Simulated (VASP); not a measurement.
A run of VASP 6.6.1 is set up as follows.

The input INCAR:

```
SYSTEM = GeSe
PREC = Accurate
ENCUT = 520
EDIFF = 1E-6
ISMEAR = 0
SIGMA = 0.015
LREAL = .FALSE.
LASPH = .TRUE.
NELM = 100
ALGO = Normal
ISIF = 2
LWAVE = .FALSE.
LCHARG = .FALSE.
GGA = PE
```

Contents of KPOINTS:

```
regular mesh
0
G
  3 7 6
  0 0 0
```

Contents of POSCAR:

```
GeSe
1.0
   10.7900000000      0.0000000000      0.0000000000
    0.0000000000      3.8200000000      0.0000000000
    0.0000000000      0.0000000000      4.3800000000
Se Ge
4 4
Direct
    0.1480000000      0.2500000000      0.5030000000
    0.6480000000      0.2500000000      0.9970000000
    0.3520000000      0.7500000000      0.0030000000
    0.8520000000      0.7500000000      0.4970000000
    0.8790000000      0.2500000000      0.1060000000
    0.3790000000      0.2500000000      0.3940000000
    0.6210000000      0.7500000000      0.6060000000
    0.1210000000      0.7500000000      0.8940000000
```

Potentials or basis: VASP PAW PBE potentials, release 64 (Se, Ge_d).

Launch:

```sh
$ cat potpaw_PBE.64/Se/POTCAR potpaw_PBE.64/Ge_d/POTCAR > POTCAR
$ mpirun -np 1 vasp_std > vasp.out
```

Q: Estimate the largest force.

A: 0.264 eV/Å.

Q: Estimate the pressure.

A: 3.3 GPa.

Forces in eV/Å, atoms in the order of the input:
```
Se  -0.261  0.000 -0.041
Se  -0.261  0.000  0.041
Se   0.261  0.000 -0.041
Se   0.261  0.000  0.041
Ge   0.213  0.000 -0.040
Ge   0.213  0.000  0.040
Ge  -0.213  0.000 -0.040
Ge  -0.213  0.000  0.040
```

The PBE single point behind this (8 atoms in its input) took 2.4 min of wall time on one MPI rank of Intel Xeon Platinum 8488C (Sapphire Rapids). The host was shared with other jobs, which can slow a run.
